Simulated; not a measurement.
Crystal: NaTiS2.

```
CELL_PARAMETERS angstrom
1.73450 1.00141 6.86000
-1.73450 1.00141 6.86000
0.00000 -2.00283 6.86000
ATOMIC_POSITIONS crystal
Ti 0.00000 0.00000 0.00000
S 0.72600 0.72600 0.72600
S 0.27400 0.27400 0.27400
Na 0.50000 0.50000 0.50000
```

A run of the program on this cell left the log below. Logs are shortened: lines on timing, memory, paths and dates and some standing lists are left out, and cuts for length are marked.

```text
Warning: RAYON_NUM_THREADS=2 ignored (pool sized by the plan → 2); use --threads N
basis.fft_grid_basis auto: the FFT boxes are laid along the combinations [[1, -1, 0], [0, 1, 0], [0, -1, 1]] of the cell's own vectors, 3.469, 7.146 and 3.469 Å long. The dense box has 24×48×24 points. Along the cell's own vectors, as sized, it would have 48×48×48, 4.00 times as many. Of the 12 symmetry operations that the crystal satisfies within crystal.symmetry.tolerance (time reversal apart; of a slab, those that keep its plane) the dense box along the cell's own vectors carries 12, and the one as laid loses 8 of those. basis.fft_grid_basis: typed keeps the cell's own vectors: state it where this run's energies or levels are differenced outside the engine with another run's, or held beside a run that keeps those vectors. Those combinations have planes normal to reciprocal vector 3, as the cell's own vectors have. Each planar average written beside output.write_density, output.write_potential has a row for each plane of the box: 24. The volumetric files lie along those combinations, not along the cell's own vectors: a cube or XSF file states them, and fields.json those of NumPy files.
Engine: dft, aarch64-unknown-linux-gnu
Pseudopotentials: kind: paw
Pseudopotential: Ti, paw, valence charge 12, recommended cutoff 420 eV (normal), Ti.paw
Pseudopotential: S, paw, valence charge 6, recommended cutoff 420 eV (normal), S.paw
Pseudopotential: Na, paw, valence charge 9, recommended cutoff 420 eV (normal), Na.paw
Functional definition: SPW92
  exchange = slater_x
  correlation = pw_c
Crystal: 4 atoms, lattice volume = 71.493 Å³
Basis set: ecut = 420 eV, 1403 PW (Γ), FFT grids on a1−a2, a2, −a2+a3
Bands: 21, of which v1, the nominal top of the filled ones, is band 17 counted from 1 (16 counted from 0)
Symmetry: 12 space group operations
Space group: R-3m (ITA 166), of the structure as read, at distance tolerance 4.2e-5 Å
k-points: 85 of 729
Non-local potential: Ti, projectors of the file, l = 0: 3, l = 1: 2, l = 2: 3, l = 3: 1
Non-local potential: S, projectors of the file, l = 0: 2, l = 1: 2, l = 2: 2
Non-local potential: Na, projectors of the file, l = 0: 3, l = 1: 2, l = 2: 1
PAW form: soft (Blöchl's): semilocal exchange-correlation on the pseudo side does not see the compensation charge
PAW frozen core: Ti, regenerated for the run's functional, and the local potential with it (the file was generated under x = pbe(κ = 0.804, μ = 0.2195149727645171), c = pbe(β = 0.06672455060314922))
PAW frozen core: S, regenerated for the run's functional, and the local potential with it (the file was generated under x = pbe(κ = 0.804, μ = 0.2195149727645171), c = pbe(β = 0.06672455060314922))
PAW frozen core: Na, regenerated for the run's functional, and the local potential with it (the file was generated under x = pbe(κ = 0.804, μ = 0.2195149727645171), c = pbe(β = 0.06672455060314922))
PAW one-centre angular grid: Ti, 590 points (default); XC on 64 Gauss nodes
PAW one-centre angular grid: S, 110 points (default); XC on 64 Gauss nodes
PAW one-centre angular grid: Na, 110 points (default); XC on 64 Gauss nodes
Initial density: superposition of atomic densities (neutral atoms: chi_scale 0, normalization atom), corrected by the library's trained network
[... 18 lines left out ...]
Fermi energy:    8.774891 eV
--- Per-component energies (eV) ---
  E_band       = -386.641288
  E_kinetic    = 617.363800
  E_local      = -2711.102269  (includes V_loc(G=0)·N_el)
  E_nonlocal   = 186.656466
  E_hartree    = 1048.149182
  E_xc         = -331.988655
  E_vxc        = -352.807806  (∫ρ·V_xc dr)
  E_paw        = -2381.494799  (= ΣΔE_a)
  E_vpaw       = -223.038657  (= ΣTr[D̂ρ^β])
  E_aug_tail   = 0.000085  (compensation charges beyond the density's cutoff)
  E_ewald      = -2089.532248
  E_core_change = 0.773235  (= ΣΔE_core)
  E_smearing   = -0.016025  (= −TS)
  E_closure    = -0.000000  (closes the sum)
  Σ components = -5661.191227   (vs F -5661.191227, Δ=0.00e0)
--- Forces (eV/Å), atoms counted from 1 ---
  atom   1  Ti     0.00000000     0.00000000     0.00000000
  atom   2  S      0.00000000    -0.00000000     2.81804029
  atom   3  S      0.00000000     0.00000000    -2.81804029
  atom   4  Na     0.00000000     0.00000000     0.00000000
  max |Σ_I F_I| component: 4.44e-16 eV/Å
--- Stress (GPa, compression-positive) ---
        5.311765       0.000000       0.000000
        0.000000       5.311765      -0.000000
        0.000000      -0.000000       6.459148
  P = ⅓ Tr σ = 5.6942 GPa (56.942 kbar)
--- Band table (eV; the first three rows and the last of 85) ---
  k-point 0: bands = ["-48.2507", "-43.7293", "-24.8805", "-24.8805", "-24.7862", "-16.2259", "-16.2259", "-16.2132", "-6.2324", "-4.4004", "2.2725", "4.3189", "4.3189", "6.3443", "7.4728", "7.4728", "8.6303", "8.6303", "8.8289", "11.0554", "12.2040"]
  k-point 1: bands = ["-48.2492", "-43.7289", "-24.8979", "-24.8843", "-24.7828", "-16.2331", "-16.2275", "-16.2118", "-6.0811", "-4.3868", "2.4491", "3.9456", "4.3930", "6.5001", "6.6791", "6.9995", "8.7818", "9.0293", "9.0967", "11.2483", "11.5901"]
  k-point 2: bands = ["-48.2456", "-43.7277", "-24.9417", "-24.8939", "-24.7743", "-16.2514", "-16.2317", "-16.2082", "-5.6660", "-4.3556", "2.9119", "3.3960", "4.5748", "4.9718", "6.3553", "6.8464", "8.6699", "9.5226", "9.6167", "10.7702", "11.8451"]
  k-point 84: bands = ["-48.2492", "-43.7289", "-24.8979", "-24.8843", "-24.7828", "-16.2331", "-16.2275", "-16.2121", "-6.0362", "-4.4752", "2.9964", "3.7641", "4.3989", "5.6516", "6.4977", "6.9811", "8.7707", "9.0913", "10.0021", "11.0653", "11.9148"]
```

Task: Write the input and the command behind it.

Result: Single point with LDA, no spin polarisation. The files as run (others can give the same):

input.yaml
```yaml
crystal:
  lattice:
    - [1.7345, 1.0014140419, 6.86]
    - [-1.7345, 1.0014140419, 6.86]
    - [0.0, -2.0028280838, 6.86]
  atoms:
    - { symbol: Ti, position: [0.0, 0.0, 0.0] }
    - { symbol: S, position: [0.726, 0.726, 0.726] }
    - { symbol: S, position: [0.274, 0.274, 0.274] }
    - { symbol: Na, position: [0.5, 0.5, 0.5] }
hamiltonian:
  xc: lda
  pseudopotentials: { kind: paw }
kpoints:
  mp_grid: { grid: [9, 9, 9] }
scf:
  occupations: { method: gaussian, width: 0.1 }
output:
  forces: true
  stress: true
  eigenvalues: true
  write_density: true
  write_potential: true
  elf: true
  volumetric_format: npy
```

Potentials or basis: built-in PAW.
Run with:
```console
$ dft run input.yaml --threads 2 --pin off --max-ram 5632MiB --backend cpu --events-out ev --progress --plain --runs-dir out
```

Caveat: the PAW data sets come from PBE, with cores solved anew for the run's functional, which leaves a small shift of forces and pressure; forces of over 1 eV/Å show positions far from the minimum, so gaps and moduli don't describe the material at rest.
